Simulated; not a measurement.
**An input for Fe**

The cell (1 atom) is Fe as an experimental structure (space group Fm-3m). Source: COD entry 9016025; it may be a high-temperature, high-pressure or metastable form.

These are results of DFT, PBE, PAW, plane waves, scalar-relativistic, not measurements.

```yaml
crystal:
  lattice:
    - [0.0, 1.7375, 1.7375]
    - [1.7375, 0.0, 1.7375]
    - [1.7375, 1.7375, 0.0]
  atoms:
    - { symbol: Fe, position: [0.0, 0.0, 0.0], spin: 4.0 }
magnetization:
  spin_polarized: true
hamiltonian:
  xc: pbe
  pseudopotentials: { kind: paw }
basis:
  ecutwfc: 420
kpoints:
  mp_grid: { grid: [14, 14, 14] }
scf:
  occupations: { method: fixed }
  lower_state_search: "off"
  max_iter: 40
output:
  forces: true
  stress: true
```

With one magnetic atom in the cell its copies can only be parallel; orders in a larger cell may lie lower. Only one magnetic start was run, with no search, so the state need not be the lowest.

Launched as:
```sh
dft run input.yaml --threads 2 --pin off --max-ram 5120MiB --backend cpu --events-out ev --progress --plain --runs-dir out
```

Machine: 2 threads of Arm Neoverse N1, with other jobs on the host.

**Question.** Does the program run this input?

**Answer.** No, it refuses it: inconsistent input (scf.occupations.method, magnetization): a σ = 0 step fill (method: fixed, or a smearing width below the step floor) with no hard lock on the total moment puts the same N_el/2 bands in each spin channel, which gives a total moment of zero, but the starting moments sum to +4.0000 μB; make the starting moments (crystal.atoms[].spin / magnetization.per_species / magnetization.initial_magnetization) sum to zero, or set magnetization.spin_locking.lock_magnetization: hard with an even integer magnetization.initial_magnetization, or use a smearing method with a finite width, such as fermi_dirac

**Question.** What has to change?

**Answer.** The setting at fault is “fixed occupations”: with Fermi–Dirac smearing of 0.1 eV and the automatic number of bands the same cell converges in 12 iterations, spin-polarised, site moments Fe1 0.95 μB, total 0.94 μB per cell, no gap on the k-mesh.
